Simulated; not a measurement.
Write the native input for the program that does the following.

```
Task                                : band structure
Functional                          : HSE06
Potentials or basis                 : built-in PAW
Cutoff                              : 420 eV (not typed: the program's choice for these potentials)
k mesh                              : 2 × 6 × 4
Occupations                         : fermi-dirac, width 0.05 eV
Spin                                : no spin polarisation
Path                                : [["G", "X", "S", "Y", "G", "Z", "U", "R", "T", "Z"], ["Y", "T"], ["U", "X"], ["S", "R"]]
Points for each segment of the path : 4
```

Crystal: SnS.

```
Sn S
1.0
    11.20000    0.00000    0.00000
     0.00000    3.98700    0.00000
     0.00000    0.00000    4.33400
Sn S
4 4
Cartesian
  9.8627 2.9903 3.8148
  6.9373 0.9968 1.6478
  4.2627 2.9903 2.6862
  1.3373 0.9968 0.5192
  1.6710 2.9903 2.2567
  3.9290 0.9968 0.0897
  7.2710 2.9903 4.2443
  9.5290 0.9968 2.0773
```

These files were run (other wordings do the same):

input

```
crystal:
  lattice:
    - [11.2, 0.0, 0.0]
    - [0.0, 3.987, 0.0]
    - [0.0, 0.0, 4.334]
  atoms:
    - { symbol: Sn, position: [0.8806, 0.75, 0.8802] }
    - { symbol: Sn, position: [0.6194, 0.25, 0.3802] }
    - { symbol: Sn, position: [0.3806, 0.75, 0.6198] }
    - { symbol: Sn, position: [0.1194, 0.25, 0.1198] }
    - { symbol: S, position: [0.1492, 0.75, 0.5207] }
    - { symbol: S, position: [0.3508, 0.25, 0.0207] }
    - { symbol: S, position: [0.6492, 0.75, 0.9793] }
    - { symbol: S, position: [0.8508, 0.25, 0.4793] }
hamiltonian:
  xc: hse06
  pseudopotentials: { kind: paw }
kpoints:
  mp_grid: { grid: [2, 6, 4] }
  band_path:
    path:
      - [[0.0, 0.0, 0.0], [0.0, 0.5, 0.0], [0.0, 0.5, 0.5], [0.0, 0.0, 0.5], [0.0, 0.0, 0.0], [0.5, 0.0, 0.0], [0.5, 0.5, 0.0], [0.5, 0.5, 0.5], [0.5, 0.0, 0.5], [0.5, 0.0, 0.0]]
      - [[0.0, 0.0, 0.5], [0.5, 0.0, 0.5]]
      - [[0.5, 0.5, 0.0], [0.0, 0.5, 0.0]]
      - [[0.0, 0.5, 0.5], [0.5, 0.5, 0.5]]
    npoints: 4
scf:
  occupations: { method: fermi_dirac, width: 0.05 }
  n_extra_bands: 20
output:
  forces: true
  stress: true
  eigenvalues: true
  fatbands: false
  write_density: true
  write_potential: true
  elf: true
  volumetric_format: npy
```

It gave:

| Quantity | Value |
| --- | --- |
| Pressure | 0.6 GPa |
| Largest force | 0.122 eV/Å |
| Band gap on the k mesh | 1.22 eV, indirect (least direct gap 1.44 eV) |
| Band gap along the path | 1.37 eV, indirect (least direct gap 1.71 eV) |

Caveat: spin-orbit coupling is left out, which moves the levels of the heavy elements; the PAW data sets come from PBE, with cores solved anew for the run's functional, which leaves a small shift of forces and pressure; the thresholds are loose for stress.

It took 3.4 min on 1 × NVIDIA H100 80GB HBM3 with 2 threads of AMD EPYC 7R13 Processor (Zen 3), with other jobs on the host, peak memory 3.4 GiB.
